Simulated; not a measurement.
HBr:

```
Br H
1.0
     3.35378    0.00000    0.00000
     1.67689    4.03881    0.00000
     1.67689    0.00000    4.25440
Br H
1 1
Cartesian
  5.0400 4.0278 4.2065
  1.7244 0.0051 4.2396
```

The cell comes from a database or a generator and needn't be the stable form of this composition.

Program: an electronic-structure code. Alike in all runs: task single point; level HSE06 form with a typed share of exact exchange; potentials or basis built-in PAW; no spin polarisation; cell as given; k mesh 5 × 4 × 3; cutoff (eV) 420; smearing fermi-dirac 0.05 eV; the mesh is coarse, so values aren't converged.

Question: Order these runs on this cell by their band gap on the k mesh, lowest first.
A. share of exact exchange 0.25
B. share of exact exchange 0.15
C. share of exact exchange 0.2
D. share of exact exchange 0.1
E. share of exact exchange 0.3

Answer: D (1.98 eV), B (2.23 eV), C (2.47 eV), A (2.72 eV), E (2.93 eV).

Caveats: all runs use coarse meshes; odd divisions of the mesh miss points on the zone boundary, where band edges often lie, so the gap on the mesh can be too wide; forces of over 1 eV/Å show positions far from the minimum, so gaps and moduli don't describe the material at rest.

A k mesh can miss the band edges.

Cost: 5 timed runs behind this (inputs of 2 atoms) needed 29 to 39 s of wall time each (median 30 s), on 2 threads of Intel Xeon at 2.7 GHz. Launch command: `dft run input.yaml --threads 2 --pin off --max-ram 5632MiB --backend cpu --events-out ev --progress --plain --runs-dir out`. The hosts were shared, so the times are rough. The program was a development build.
